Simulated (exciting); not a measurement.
Here is an exciting sodium calculation.

Contents of input.xml:

```xml
<input>
  <title>TiRh</title>
  <structure speciespath="./" tshift="false">
    <crystal scale="1">
      <basevect>5.886878602886 0.000000000000 0.000000000000</basevect>
      <basevect>0.000000000000 5.886878602886 0.000000000000</basevect>
      <basevect>0.000000000000 0.000000000000 5.886878602886</basevect>
    </crystal>
    <species speciesfile="Rh.xml" rmt="2.3">
      <atom coord="0.000000000000 0.000000000000 0.000000000000"/>
    </species>
    <species speciesfile="Ti.xml" rmt="2">
      <atom coord="0.500000000000 0.500000000000 0.500000000000"/>
    </species>
  </structure>
  <groundstate do="fromscratch" ngridk="9 9 9" rgkmax="9" gmaxvr="14" lmaxapw="10" lmaxmat="10" lmaxvr="8" xctype="GGA_PBE" stype="Fermi Dirac" swidth="0.00183747" nempty="18" ValenceRelativity="iora*" epsengy="1e-05" epspot="1e-05" maxscl="60" tforce="true" outputlevel="normal"/>
</input>
```

Potentials or basis: all-electron LAPW+lo, shipped species files, valence relativity iora*.

The run is started by

```bash
$ OMP_NUM_THREADS=1 exciting_smp
```

(1) What does it give for the band gap on the k mesh?

## Answers

(1) none (metal or under the smearing width).

Time and hardware: the PBE single point behind this (2 atoms in its input) took 1.7 min of wall time on one thread of Arm Neoverse V1. The host was shared with other jobs, which can slow a run.
